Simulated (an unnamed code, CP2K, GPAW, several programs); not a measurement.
# What cheap methods get right for KNbO3, part 2 of 2

Aim: run KNbO3 through methods of unlike cost and see what each gets, and at what price.

Several programs; a static lattice, no spin polarisation.

## Step 6: PBE (plane waves, the unnamed code)

input.yaml

```yaml
crystal:
  lattice:
    - [3.9964519567, 0.0, 0.0]
    - [0.0, 3.9964519567, 0.0]
    - [0.0, 0.0, 3.9964519567]
  atoms:
    - { symbol: K, position: [0.0, 0.0, 0.0] }
    - { symbol: Nb, position: [0.5, 0.5, 0.5] }
    - { symbol: O, position: [0.0, 0.5, 0.5] }
    - { symbol: O, position: [0.5, 0.0, 0.5] }
    - { symbol: O, position: [0.5, 0.5, 0.0] }
kpoints:
  mp_grid: { grid: [6, 6, 6] }
  band_path:
    path: [[0.0, 0.0, 0.0], [0.0, 0.5, 0.0], [0.5, 0.5, 0.0], [0.5, 0.5, 0.5]]
    npoints: 1
hamiltonian:
  xc: pbe
scf:
  occupations: { method: fixed }
  n_extra_bands: 5
output:
  forces: true
  stress: true
  eigenvalues: true
```

On the command line:

```sh
$ dft run input.yaml --threads 2 --pin off --max-ram 3686MiB --backend cpu --events-out ev --progress --plain --runs-dir out
```

Standard output:

```text
Warning: RAYON_NUM_THREADS=2 ignored (pool sized by the plan → 2); use --threads N
scf.n_extra_bands = 5 over 20 filled bands (N_el = 40.0): the run solves 25 bands
Engine: dft, aarch64-unknown-linux-gnu
Pseudopotentials: kind: paw
Pseudopotential: K, paw, valence charge 9, recommended cutoff 420 eV (normal), K.paw
Pseudopotential: Nb, paw, valence charge 13, recommended cutoff 420 eV (normal), Nb.paw
Pseudopotential: O, paw, valence charge 6, recommended cutoff 420 eV (normal), O.paw
Functional definition: PBE
  parameter kappa = 0.804
  parameter beta = 0.06672455060314922
  exchange = pbe_x(kappa = kappa, mu = beta*pi^2/3)
  correlation = pbe_c(beta = beta)
Crystal: 5 atoms, lattice volume = 63.830 Å³
Basis set: ecut = 420 eV, 1237 PW (Γ), exchange–correlation on 54×54×54 points (8 copies of the dense FFT grid, shifted against one another)
Bands: 25, of which v1, the nominal top of the filled ones, is band 20 counted from 1 (19 counted from 0)
Symmetry: 48 space group operations
Space group: Pm-3m (ITA 221), of the structure as read, at distance tolerance 4.0e-5 Å
k-points: 20 of 216
Non-local potential: K, projectors of the file, l = 0: 3, l = 1: 2, l = 2: 2
Non-local potential: Nb, projectors of the file, l = 0: 3, l = 1: 2, l = 2: 2, l = 3: 1
Non-local potential: O, projectors of the file, l = 0: 2, l = 1: 2, l = 2: 1
PAW form: soft (Blöchl's): semilocal exchange-correlation on the pseudo side does not see the compensation charge
PAW one-centre angular grid: K, 110 points (default); XC on 64 Gauss nodes
PAW one-centre angular grid: Nb, 590 points (default); XC on 64 Gauss nodes
PAW one-centre angular grid: O, 110 points (default); XC on 64 Gauss nodes
Initial density: superposition of atomic densities (neutral atoms: chi_scale 0, normalization atom), corrected by the library's trained network
Initial wavefunctions: pseudopotential atomic-orbital guess
Functional: x = pbe(κ = 0.804, μ = 0.2195149727645171), c = pbe(β = 0.06672455060314922)
SCF iter   1: F=—  HF=-7797.505781 eV  |F-HF|=—  |Δ(HF+E_count)|=         —  Δρ=1.23e-3  dr2=1.99e-4  ethr=1.77e-3  ⟨swp⟩=4.5  Hψ=2106  notcnv=0  defer=48
preconditioner: auto → Resta (q_TF=auto, 2.524 Å⁻¹)  ε∞=5.2  [insulator: Δε(μ)=1.575 eV  Ē_g=12.397 eV  n_scr=18 (ndim 8)  ℏωp=25.5 eV  f_vac=0.016  ε∞_Penn≈5.2]
SCF iter   2: F=—  HF=-7797.506109 eV  |F-HF|=—  |Δ(HF+E_count)|=   3.28e-4  Δρ=6.64e-4  dr2=7.56e-5  ethr=4.96e-7  ⟨swp⟩=2.1  Hψ=1109  notcnv=0  defer=53
SCF iter   3: F=—  HF=-7797.507151 eV  |F-HF|=—  |Δ(HF+E_count)|=   1.04e-3  Δρ=3.63e-4  dr2=7.57e-5  ethr=1.89e-7  ⟨swp⟩=2.0  Hψ=774  notcnv=0  defer=49
SCF iter   4: F=—  HF=-7797.507138 eV  |F-HF|=—  |Δ(HF+E_count)|=   1.24e-5  Δρ=4.53e-5  dr2=1.06e-6  ethr=1.89e-7  ⟨swp⟩=2.1  Hψ=639  notcnv=0  defer=47
SCF iter   5: F=—  HF=-7797.507139 eV  |F-HF|=—  |Δ(HF+E_count)|=   6.35e-7  Δρ=1.76e-5  dr2=2.31e-7  ethr=2.66e-9  ⟨swp⟩=2.0  Hψ=853  notcnv=0  defer=47
SCF iter   6: F=-7797.507139 eV  HF=-7797.507139 eV  |F-HF|=4.86e-8  |Δ(HF+E_count)|=   8.85e-8  Δρ=9.50e-6  dr2=8.39e-8  ethr=2.50e-10  ⟨swp⟩=9.7  Hψ=2204  notcnv=0
SCF 1 converged in 6 iterations: F = -7797.507139 eV  dr2 = 8.39e-8
NSCF: frozen V_eff on 4 k-points
SCF converged after 6 iterations
Free energy (F): -7797.507139 eV
Harris-Foulkes:  -7797.507139 eV  (|F-HF|=4.86e-8)
Internal energy: -7797.507139 eV  (E = F + TS)
E sigma→0 (E₀):  -7797.507139 eV
Fermi energy:    8.459023 eV
--- Per-component energies (eV) ---
  E_band       = -219.418804
  E_kinetic    = 1176.283585
  E_local      = -2371.619420  (includes V_loc(G=0)·N_el)
  E_nonlocal   = 270.132801
  E_hartree    = 804.888716
  E_xc         = -534.163688
  E_vxc        = -662.977006  (∫ρ·V_xc dr)
  E_paw        = -4327.454053  (= ΣΔE_a)
  E_vpaw       = -241.026047  (= ΣTr[D̂ρ^β])
  E_aug_tail   = 0.007343  (compensation charges beyond the density's cutoff)
  E_ewald      = -2815.582422
  E_smearing   = -0.000000  (= −TS)
  E_closure    = 0.000000  (closes the sum)
  Σ components = -7797.507139   (vs F -7797.507139, Δ=0.00e0)
--- Forces (eV/Å), atoms counted from 1 ---
  atom   1  K     -0.00000000    -0.00000000    -0.00000000
  atom   2  Nb     0.00000000    -0.00000000     0.00000000
  atom   3  O      0.00000000    -0.00000000     0.00000000
  atom   4  O      0.00000000    -0.00000000     0.00000000
  atom   5  O      0.00000000    -0.00000000     0.00000000
  max |Σ_I F_I| component: 9.56e-29 eV/Å
--- Stress (GPa, compression-positive) ---
        4.140179      -0.000000       0.000000
        0.000000       4.140179       0.000000
        0.000000       0.000000       4.140179
  P = ⅓ Tr σ = 4.1402 GPa (41.402 kbar)
--- Band table (eV; the first three rows and the last of 20) ---
  k-point 0: bands = ["-46.4105", "-22.4940", "-22.4940", "-22.4940", "-18.8615", "-8.7219", "-8.2922", "-8.2922", "-2.4046", "-2.4046", "-2.4046", "6.2373", "6.2373", "6.2373", "7.3886", "7.3886", "7.3886", "7.8087", "7.8087", "7.8087", "10.0328", "10.0328", "10.0328", "13.8815", "13.8815"]
  k-point 1: bands = ["-46.4100", "-22.5295", "-22.4928", "-22.4928", "-18.8544", "-8.6747", "-8.2866", "-8.1171", "-2.3957", "-2.3957", "-2.3700", "5.5889", "6.1835", "6.1835", "6.9877", "6.9877", "7.1457", "7.2702", "7.7053", "7.7053", "10.0612", "10.8057", "10.8057", "13.8858", "14.8728"]
  k-point 2: bands = ["-46.4089", "-22.5989", "-22.4903", "-22.4903", "-18.8402", "-8.6814", "-8.2754", "-7.6159", "-2.3778", "-2.3778", "-2.3002", "4.0858", "6.0227", "6.0227", "6.4635", "6.4635", "6.5554", "7.0496", "7.6363", "7.6363", "10.1193", "12.0640", "12.0640", "13.8936", "16.0726"]
  k-point 19: bands = ["-46.4043", "-22.6190", "-22.6190", "-22.6190", "-18.8076", "-7.2969", "-7.2969", "-7.2969", "-2.6543", "-2.6543", "-2.6543", "3.1158", "3.1158", "3.9873", "4.5752", "4.5752", "4.5752", "8.4590", "8.4590", "8.4590", "13.8536", "13.8536", "13.8536", "17.3936", "17.3936"]
```

Wall time 1.9 s (2 threads of Arm Neoverse V1, shared host); peak memory 0.32 GiB.

Gap 1.57 eV; pressure 4.1 GPa.

An earlier relaxation at this level, not shown, gives 13.06 Å³ an atom.

Further single points at scaled volumes (its own cell, shape and fractional coordinates held; logs not shown):

```
volume (Å³/atom)  energy (meV/atom, from the lowest)
           12.27                                28.8
           12.66                                 6.8
           13.06                                 0.0
           13.45                                 6.1
           13.84                                23.1
```

A third-order Birch-Murnaghan fit gives V₀ = 13.06 Å³ an atom and B₀ = 175 GPa, with shape and fractional coordinates held.

## Step 7: r2SCAN (plane waves, the unnamed code)

Changes to input.yaml since step 6:

```diff
@@ -17,3 +17,3 @@
 hamiltonian:
-  xc: pbe
+  xc: r2scan
 scf:
```

On the command line:

```sh
$ dft run input.yaml --threads 2 --pin off --max-ram 3686MiB --backend cpu --events-out ev --progress --plain --runs-dir out
```

Standard output (excerpt; [...] marks lines left out):

```text
Warning: RAYON_NUM_THREADS=2 ignored (pool sized by the plan → 2); use --threads N
scf.n_extra_bands = 5 over 20 filled bands (N_el = 40.0): the run solves 25 bands
[...]
Pseudopotentials: kind: paw
Pseudopotential: K, paw, valence charge 9, recommended cutoff 500 eV (meta_gga), K.paw
Pseudopotential: Nb, paw, valence charge 13, recommended cutoff 500 eV (meta_gga), Nb.paw
Pseudopotential: O, paw, valence charge 6, recommended cutoff 500 eV (meta_gga), O.paw
Functional definition: r2SCAN
[...]
Crystal: 5 atoms, lattice volume = 63.830 Å³
Basis set: ecut = 500 eV, 1647 PW (Γ), exchange–correlation on 120×120×120 points (64 copies of the dense FFT grid, shifted against one another)
Bands: 25, of which v1, the nominal top of the filled ones, is band 20 counted from 1 (19 counted from 0)
Symmetry: 48 space group operations
Space group: Pm-3m (ITA 221), of the structure as read, at distance tolerance 4.0e-5 Å
[...]
SCF iter   7: F=-7817.897136 eV  HF=-7817.897136 eV  |F-HF|=1.23e-9  |Δ(HF+E_count)|=   9.07e-8  Δρ=3.05e-6  dr2=9.06e-9  dr2_τ=5.06e-10  ethr=2.50e-10  ⟨swp⟩=9.9  Hψ=2521  notcnv=0
[...]
NSCF: frozen V_eff on 4 k-points
SCF converged after 7 iterations
Free energy (F): -7817.897136 eV
[...]
E sigma→0 (E₀):  -7817.897136 eV
Fermi energy:    8.099149 eV
[...]
--- Forces (eV/Å), atoms counted from 1 ---
  atom   1  K     -0.00000000     0.00000000     0.00000000
  atom   2  Nb     0.00000000    -0.00000000     0.00000000
  atom   3  O      0.00000000     0.00000000     0.00000000
  atom   4  O      0.00000000    -0.00000000     0.00000000
  atom   5  O      0.00000000    -0.00000000     0.00000000
[...]
--- Stress (GPa, compression-positive) ---
       -0.031022      -0.000000       0.000000
       -0.000000      -0.031022       0.000000
        0.000000       0.000000      -0.031022
  P = ⅓ Tr σ = -0.0310 GPa (-0.310 kbar)
--- Band table (eV; the first three rows and the last of 20) ---
[... band rows left out ...]
[...]
```

Wall time 4.2 s (2 threads of Arm Neoverse V1, shared host); peak memory 0.45 GiB.

Gap 1.95 eV; pressure 0.0 GPa.

An earlier relaxation at this level, not shown, gives 12.77 Å³ an atom.

Further single points at scaled volumes (its own cell, shape and fractional coordinates held; logs not shown):

| volume (Å³/atom) | energy (meV/atom, from the lowest) |
| --- | --- |
| 12.00 | 31.2 |
| 12.38 | 7.3 |
| 12.77 | 0.0 |
| 13.15 | 6.7 |
| 13.53 | 25.3 |

A third-order Birch-Murnaghan fit gives V₀ = 12.76 Å³ an atom and B₀ = 195 GPa, with shape and fractional coordinates held.

## Step 8: Cost against accuracy

Gap and time are those of the single point on the reference cell; the volume comes from each method's relaxation, or else from its energy curve; the modulus is at fixed shape. Times are rough (shared host). GLLB-SC's gap includes its derivative discontinuity.

```
    method                 kind  gap (eV)  volume (Å³/atom)  B₀ (GPa)  atoms computed  CPU time
  PBE/DZVP          small basis      1.45             13.09       176               5         –
   PBE/SZV          small basis      0.69             13.65       167               5         –
coarse PBE  low cutoff and mesh      1.15                 –         –               5    0.99 s
   GLLB-SC      model potential      3.44                 –         –               5         –
       PBE          plane waves      1.57             13.06       175               5     3.4 s
    r2SCAN          plane waves      1.95             12.77       195               5     7.6 s
```

## Step 9: Results

The summary covers parts 1 to 2.

| quantity | value |
| --- | --- |
| r2SCAN | gap 1.95 eV, 12.77 Å³/atom, B₀ 195 GPa |
| gap: nearest and farthest of the other methods | PBE/DZVP (-0.50 eV), GLLB-SC (+1.49 eV) |
| volume: nearest and farthest of the other methods | PBE/DZVP (+2.5 %), PBE/SZV (+6.9 %) |
| bulk modulus: nearest and farthest of the other methods | PBE/DZVP (-10 %), PBE/SZV (-14 %) |

What this shows: Among the 4 methods compared for the gap (full PBE left aside), PBE/DZVP is nearest to r2SCAN and GLLB-SC farthest. Among the 2 methods compared for the volume (full PBE left aside), PBE/DZVP is nearest to r2SCAN and PBE/SZV farthest. Among the 2 methods compared for the bulk modulus (full PBE left aside), PBE/DZVP is nearest to r2SCAN and PBE/SZV farthest. A minimal basis or a coarse cutoff and mesh shifts results by its own error, so closeness to r2SCAN can be chance. GLLB-SC is compared with its derivative discontinuity added. No volume is given for coarse PBE, which can hide a larger miss. r2SCAN is a yardstick, not the truth: it usually gives gaps below the measured ones.
